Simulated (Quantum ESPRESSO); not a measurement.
# HfTe2 (P1) in Quantum ESPRESSO: convergence with smearing width

Aim: find how far smearing width must go before the results for HfTe2 settle, at PBE. This setting moves, with any that are tied to it; all else stays.

All numbers are computed with Quantum ESPRESSO 7.5; they aren't measurements. Logs are shortened: lines on timing, memory, paths and dates and some standing lists are left out, and cuts for length are marked.

## Step 1: The cell of the first run

The typed cell holds 3 atoms: a = 3.992 Å, b = 3.992 Å, c = 7.032 Å, α = 90.00°, β = 90.00°, γ = 120.00°.

The cell comes from a database or a generator and needn't be the stable form of this composition.

The cell isn't the ideal one: atoms moved at random, drawn with an rms of 0.15 Å.

## Step 2: With smearing width 0.5 eV

pw.in

```
&CONTROL
  calculation = 'scf'
  prefix = 'pwscf'
  outdir = './tmp'
  pseudo_dir = './pseudo'
  tprnfor = .true.
  tstress = .true.
  disk_io = 'nowf'
/
&SYSTEM
  ibrav = 0
  nat = 3
  ntyp = 2
  ecutwfc = 60
  ecutrho = 440
  nbnd = 19
  occupations = 'smearing'
  smearing = 'gaussian'
  degauss = 0.03674932
/
&ELECTRONS
  conv_thr = 6d-10
  electron_maxstep = 120
  mixing_beta = 0.5
/
ATOMIC_SPECIES
Hf   178.4900 Hf-sp.oncvpsp.upf
Te   127.6000 Te_pbe_v1.uspp.F.UPF
CELL_PARAMETERS angstrom
   3.9924001523    0.0000000000    0.0000000000
  -1.9962000762    3.4575199540    0.0000000000
   0.0000000000    0.0000000000    7.0323627100
ATOMIC_POSITIONS crystal
Hf    -0.0493980000   -0.0413730000    0.0014700000
Te     0.6841080000    0.3128090000    0.7626390000
Te     0.3396220000    0.6754460000    0.2252080000
K_POINTS automatic
7 7 3 0 0 0
```

Potentials or basis: SSSP 1.3 efficiency PBE.

The run is started by

```bash
$ OMP_NUM_THREADS=1 pw.x -in pw.in > pw.out
```

It took 2.1 min on 1 thread of Arm Neoverse V2, shared host; peak memory 0.4 GiB.

Results:

- Free energy: -2258.3637 eV
- Pressure: 6.2 GPa
- Largest force: 2.230 eV/Å

## Step 3: With smearing width 0.3 eV

pw.in: that of step 2 with these lines changed.

```diff
@@ -18,3 +18,3 @@
   smearing = 'gaussian'
-  degauss = 0.03674932
+  degauss = 0.02204959
 /
```

Potentials or basis: SSSP 1.3 efficiency PBE.

The run is started by

```bash
$ OMP_NUM_THREADS=1 pw.x -in pw.in > pw.out
```

Run time: 2.1 min. Hardware: 1 thread of Arm Neoverse V2, shared host; peak memory 0.4 GiB.

Results:

| Quantity | Value |
| --- | --- |
| Free energy | -2258.3429 eV |
| Pressure | 6.2 GPa |
| Largest force | 2.206 eV/Å |

## Step 4: With smearing width 0.2 eV

pw.in: that of step 3 with these lines changed.

```diff
@@ -18,3 +18,3 @@
   smearing = 'gaussian'
-  degauss = 0.02204959
+  degauss = 0.01469973
 /
```

The run is started by

```bash
$ OMP_NUM_THREADS=1 pw.x -in pw.in > pw.out
```

It took 2.1 min on 1 thread of Arm Neoverse V2, shared host; peak memory 0.4 GiB.

Results:

* Free energy: -2258.3385 eV
* Pressure: 6.3 GPa
* Largest force: 2.195 eV/Å
* Band gap on the k mesh: 0.26 eV, indirect (least direct gap 0.88 eV)

## Step 5: With smearing width 0.136 eV

pw.in: that of step 4 with these lines changed.

```diff
@@ -18,3 +18,3 @@
   smearing = 'gaussian'
-  degauss = 0.01469973
+  degauss = 0.00999582
 /
```

The run is started by

```bash
$ OMP_NUM_THREADS=1 pw.x -in pw.in > pw.out
```

Wall time 2.1 min (1 thread of Arm Neoverse V2, shared host); peak memory 0.39 GiB.

Results:

```
Free energy            : -2258.3374 eV
Pressure               : 6.3 GPa
Largest force          : 2.192 eV/Å
Band gap on the k mesh : 0.26 eV, indirect (least direct gap 0.87 eV)
```

## Step 6: With smearing width 0.1 eV

pw.in: that of step 5 with these lines changed.

```diff
@@ -18,3 +18,3 @@
   smearing = 'gaussian'
-  degauss = 0.00999582
+  degauss = 0.00734986
 /
```

Potentials or basis: SSSP 1.3 efficiency PBE.

The run is started by

```bash
$ OMP_NUM_THREADS=1 pw.x -in pw.in > pw.out
```

Run time: 2.1 min. Hardware: 1 thread of Arm Neoverse V2, shared host; peak memory 0.4 GiB.

Results (log left out):

```
Free energy            : -2258.3372 eV
Pressure               : 6.3 GPa
Largest force          : 2.192 eV/Å
Band gap on the k mesh : 0.26 eV, indirect (least direct gap 0.87 eV)
```

## Step 7: With smearing width 0.05 eV

pw.in: that of step 6 with these lines changed.

```diff
@@ -18,3 +18,3 @@
   smearing = 'gaussian'
-  degauss = 0.00734986
+  degauss = 0.00367493
 /
```

The run is started by

```bash
$ OMP_NUM_THREADS=1 pw.x -in pw.in > pw.out
```

It took 2.1 min on 1 thread of Arm Neoverse V2, shared host; peak memory 0.4 GiB.

The run converged. Its results:

* Free energy: -2258.3372 eV
* Pressure: 6.3 GPa
* Largest force: 2.192 eV/Å
* Band gap on the k mesh: 0.26 eV, indirect (least direct gap 0.87 eV)

## Step 8: With smearing width 0.025 eV

pw.in: that of step 7 with these lines changed.

```diff
@@ -18,3 +18,3 @@
   smearing = 'gaussian'
-  degauss = 0.00367493
+  degauss = 0.00183747
 /
```

The run is started by

```bash
$ OMP_NUM_THREADS=1 pw.x -in pw.in > pw.out
```

Wall time 2.1 min (1 thread of Arm Neoverse V2, shared host); peak memory 0.4 GiB.

The run converged. Its results:

* Free energy: -2258.3372 eV
* Pressure: 6.3 GPa
* Largest force: 2.192 eV/Å
* Band gap on the k mesh: 0.26 eV, indirect (least direct gap 0.87 eV)

## Step 9: With smearing width 0.01 eV

pw.in: that of step 8 with these lines changed.

```diff
@@ -18,3 +18,3 @@
   smearing = 'gaussian'
-  degauss = 0.00183747
+  degauss = 0.00073499
 /
```

Potentials or basis: SSSP 1.3 efficiency PBE.

The run is started by

```bash
$ OMP_NUM_THREADS=1 pw.x -in pw.in > pw.out
```

pw.out:

```text
This program is part of the open-source Quantum ESPRESSO suite
     for quantum simulation of materials; please cite
[... 6 lines left out ...]
     --------------------
     sticks:   dense  smooth     PW     G-vecs:    dense   smooth      PW
     Sum        1735     955    265               101999    41147    6251

     Using Slab Decomposition

     bravais-lattice index     =            0
     lattice parameter (alat)  =       7.5445  a.u.
     unit-cell volume          =     655.0834 (a.u.)^3
     number of atoms/cell      =            3
     number of atomic types    =            2
     number of electrons       =        24.00
     number of Kohn-Sham states=           19
     kinetic-energy cutoff     =      60.0000  Ry
     charge density cutoff     =     440.0000  Ry
     scf convergence threshold =      6.0E-10
     mixing beta               =       0.5000
     number of iterations used =            8  plain     mixing
     Exchange-correlation= SLA  PW   PBE  PBE
                           (   1   4   3   4   0   0   0)

     celldm(1)=   7.544543  celldm(2)=   0.000000  celldm(3)=   0.000000
     celldm(4)=   0.000000  celldm(5)=   0.000000  celldm(6)=   0.000000

     crystal axes: (cart. coord. in units of alat)
               a(1) = (   1.000000   0.000000   0.000000 )
               a(2) = (  -0.500000   0.866025   0.000000 )
               a(3) = (   0.000000   0.000000   1.761437 )

     reciprocal axes: (cart. coord. in units 2 pi/alat)
               b(1) = (  1.000000  0.577350 -0.000000 )
               b(2) = (  0.000000  1.154701  0.000000 )
               b(3) = (  0.000000 -0.000000  0.567718 )

     PseudoPot. # 1 for Hf read from file:
     Hf-sp.oncvpsp.upf
     Pseudo is Norm-conserving + core correction, Zval = 12.0
     Generated using ONCVPSP code by D. R. Hamann
     Using radial grid of 1656 points,  8 beta functions with:
                l(1) =   0
                l(2) =   0
                l(3) =   1
                l(4) =   1
                l(5) =   2
                l(6) =   2
                l(7) =   3
                l(8) =   3

     PseudoPot. # 2 for Te read from file:
     Te_pbe_v1.uspp.F.UPF
     Pseudo is Ultrasoft + core correction, Zval =  6.0
     Generated by new atomic code, or converted to UPF format
     Using radial grid of  891 points,  5 beta functions with:
                l(1) =   0
                l(2) =   0
                l(3) =   1
                l(4) =   1
                l(5) =   2
     Q(r) pseudized with  6 coefficients,  rinner =    1.800   1.800   1.800
                                                       1.800   1.800

     atomic species   valence    mass     pseudopotential
     Hf               12.00   178.49000     Hf( 1.00)
     Te                6.00   127.60000     Te( 1.00)

     No symmetry found

   Cartesian axes

     site n.     atom                  positions (alat units)
         1        Hf     tau(   1) = (  -0.0287115  -0.0358301   0.0025893  )
         2        Te     tau(   2) = (   0.5277035   0.2709005   1.3433408  )
         3        Te     tau(   3) = (   0.0018990   0.5849534   0.3966898  )

     number of k points=    74  Gaussian smearing, width (Ry)=  0.0007
                       cart. coord. in units 2pi/alat
        k(    1) = (   0.0000000   0.0000000   0.0000000), wk =   0.0136054
        k(    2) = (   0.0000000   0.0000000   0.1892394), wk =   0.0272109
        k(    3) = (   0.0000000   0.1649572   0.0000000), wk =   0.0272109
        k(    4) = (   0.0000000   0.1649572   0.1892394), wk =   0.0272109
        k(    5) = (   0.0000000   0.3299144   0.0000000), wk =   0.0272109
        k(    6) = (   0.0000000   0.3299144   0.1892394), wk =   0.0272109
[... 66 lines left out ...]
        k(   73) = (   0.5714286   0.0000000   0.1892394), wk =   0.0272109
        k(   74) = (  -0.5714286  -0.0000000   0.1892394), wk =   0.0272109

     Dense  grid:   101999 G-vectors     FFT dimensions: (  54,  54,  90)

     Smooth grid:    41147 G-vectors     FFT dimensions: (  40,  40,  72)

     Initial potential from superposition of free atoms

     starting charge      23.9977, renormalised to      24.0000
     Starting wfcs are   18 randomized atomic wfcs +    1 random wfcs

     Self-consistent Calculation

     iteration #  1     ecut=    60.00 Ry     beta= 0.50
     Davidson diagonalization with overlap
     ethr =  1.00E-02,  avg # of iterations =  4.9

     Threshold (ethr) on eigenvalues was too large:
     Diagonalizing with lowered threshold

     Davidson diagonalization with overlap
     ethr =  2.83E-04,  avg # of iterations =  2.4

     total energy              =    -165.97350561 Ry
     estimated scf accuracy    <       0.06882261 Ry

     iteration #  2     ecut=    60.00 Ry     beta= 0.50
     Davidson diagonalization with overlap
     ethr =  2.87E-04,  avg # of iterations =  2.1
[... 57 lines left out ...]
     total energy              =    -165.98472209 Ry
     estimated scf accuracy    <          6.8E-10 Ry

     iteration # 11     ecut=    60.00 Ry     beta= 0.50
     Davidson diagonalization with overlap
     ethr =  2.83E-12,  avg # of iterations =  2.0

     End of self-consistent calculation

          k = 0.0000 0.0000 0.0000 (  5145 PWs)   bands (ev):

   -55.7863 -24.4284 -24.4164 -24.4089  -5.2594  -3.7777   2.1589   4.4209
     4.5003   6.6804   6.7766   6.9418   8.0144   8.3260   8.4839  10.7286
    11.2181  11.5844  12.0141

          k = 0.0000 0.0000 0.1892 (  5181 PWs)   bands (ev):

   -55.7863 -24.4284 -24.4164 -24.4089  -5.1789  -3.9346   2.7057   4.3970
     4.4958   5.5962   6.7434   6.8368   8.1458   8.3094   8.6526  10.7542
    11.5247  12.1728  12.7921
[... 319 lines left out ...]
          k = 0.2857-0.3299 0.1892 (  5134 PWs)   bands (ev):

   -55.7849 -24.4677 -24.4366 -24.4139  -4.0472  -3.6558   2.4615   3.2263
     4.2078   4.4374   5.0308   5.7490   7.8883   9.1405   9.3792  10.4782
    11.3890  12.0579  13.2518

          k =-0.2857-0.3299-0.1892 (  5134 PWs)   bands (ev):

   -55.7849 -24.4727 -24.4307 -24.4136  -4.0505  -3.6677   2.5827   3.1494
     4.2534   4.5150   4.8999   5.5520   8.0815   8.8363   9.4579  10.5962
    11.6711  12.3812  13.2497

          k = 0.4286-0.0825-0.1892 (  5134 PWs)   bands (ev):

   -55.7848 -24.4715 -24.4337 -24.4135  -4.0177  -3.6911   2.5502   3.1862
     4.2756   4.6349   4.8561   5.4862   8.0096   8.9391   9.3744  10.5251
    11.6619  12.4107  13.2589

          k =-0.4286 0.0825-0.1892 (  5134 PWs)   bands (ev):

   -55.7848 -24.4715 -24.4337 -24.4135  -4.0403  -3.6624   2.4680   3.2183
     4.2465   4.5328   4.9380   5.7301   7.8308   9.1741   9.3642  10.4522
    11.4189  12.0367  13.2187

          k = 0.2857 0.3299-0.1892 (  5134 PWs)   bands (ev):

   -55.7849 -24.4727 -24.4307 -24.4136  -4.0761  -3.6342   2.4893   3.1713
     4.1930   4.4702   4.9705   5.8410   7.8577   9.0721   9.4399  10.5551
    11.3488  12.1283  13.0199

          k =-0.4286 0.4124 0.0000 (  5156 PWs)   bands (ev):

   -55.7846 -24.4799 -24.4400 -24.4110  -3.7926  -3.5546   1.9417   3.4780
     4.1665   4.5255   4.8957   5.0003   8.0436   9.1606   9.3002  10.7008
    10.9063  12.4422  13.3803
[... 73 lines left out ...]
          k =-0.5714-0.0000 0.1892 (  5133 PWs)   bands (ev):

   -55.7845 -24.4740 -24.4488 -24.4106  -3.7510  -3.5199   2.4310   3.0805
     3.5588   4.4747   4.8362   5.1606   8.3079   8.9770   9.2881  10.6239
    11.6479  12.4400  13.3770

     the Fermi energy is     7.0500 ev

!    total energy              =    -165.98472209 Ry
     estimated scf accuracy    <          2.4E-11 Ry
     smearing contrib. (-TS)   =      -0.00000000 Ry
     internal energy E=F+TS    =    -165.98472209 Ry

     The total energy is F=E-TS. E is the sum of the following terms:
     one-electron contribution =     -69.02171429 Ry
     hartree contribution      =      40.92351329 Ry
     xc contribution           =     -57.53867952 Ry
     ewald contribution        =     -80.34784157 Ry

     convergence has been achieved in  11 iterations

     Forces acting on atoms (cartesian axes, Ry/au):

     atom    1 type  1   force =     0.04428573    0.02215858   -0.03037990
     atom    2 type  2   force =    -0.02329625    0.00793305   -0.04657571
     atom    3 type  2   force =    -0.02098949   -0.03009163    0.07695561

     Total force =     0.115838     Total SCF correction =     0.000009

     Computing stress (Cartesian axis) and pressure

          total   stress  (Ry/bohr**3)                   (kbar)     P=       62.86
   0.00044704  -0.00000516   0.00001482           65.76       -0.76        2.18
  -0.00000516   0.00026133  -0.00017426           -0.76       38.44      -25.63
   0.00001482  -0.00017426   0.00057352            2.18      -25.63       84.37

=------------------------------------------------------------------------------=
   JOB DONE.
=------------------------------------------------------------------------------=
```

Run time: 2.1 min. Hardware: 1 thread of Arm Neoverse V2, shared host; peak memory 0.4 GiB.

What came out:

```
Free energy            : -2258.3372 eV
Pressure               : 6.3 GPa
Largest force          : 2.192 eV/Å
Band gap on the k mesh : 0.26 eV, indirect (least direct gap 0.87 eV)
```

## Step 10: Result

| smearing width | energy less the tightest run, at zero smearing (meV/atom) | pressure (GPa) | largest force (eV/Å) | SCF cycles | CPU time (s) | peak memory (GiB) |
| --- | --- | --- | --- | --- | --- | --- |
| 0.5 eV | 3.66 | 6.15 | 2.230 | 11 | 120 | 0.4 |
| 0.3 eV | 1.22 | 6.22 | 2.206 | 11 | 120 | 0.4 |
| 0.2 eV | 0.45 | 6.26 | 2.195 | 11 | 120 | 0.4 |
| 0.136 eV | 0.12 | 6.28 | 2.192 | 11 | 120 | 0.39 |
| 0.1 eV | 0.03 | 6.28 | 2.192 | 11 | 120 | 0.4 |
| 0.05 eV | 0.00 | 6.29 | 2.192 | 11 | 130 | 0.4 |
| 0.025 eV | 0.00 | 6.29 | 2.192 | 11 | 120 | 0.4 |
| 0.01 eV | 0.00 | 6.29 | 2.192 | 11 | 130 | 0.4 |

Against the tightest run, the energy stays within 1 meV/atom from 0.2 eV on; the pressure stays within 0.1 GPa from 0.3 eV on; the largest force stays within 0.005 eV/Å from 0.2 eV on. The tightest run that finished is the yardstick and may itself not be fully converged.

Caveats: spin-orbit coupling is left out, which moves the levels of the heavy elements; an odd mesh through Γ misses points on the zone boundary, where band edges often lie.
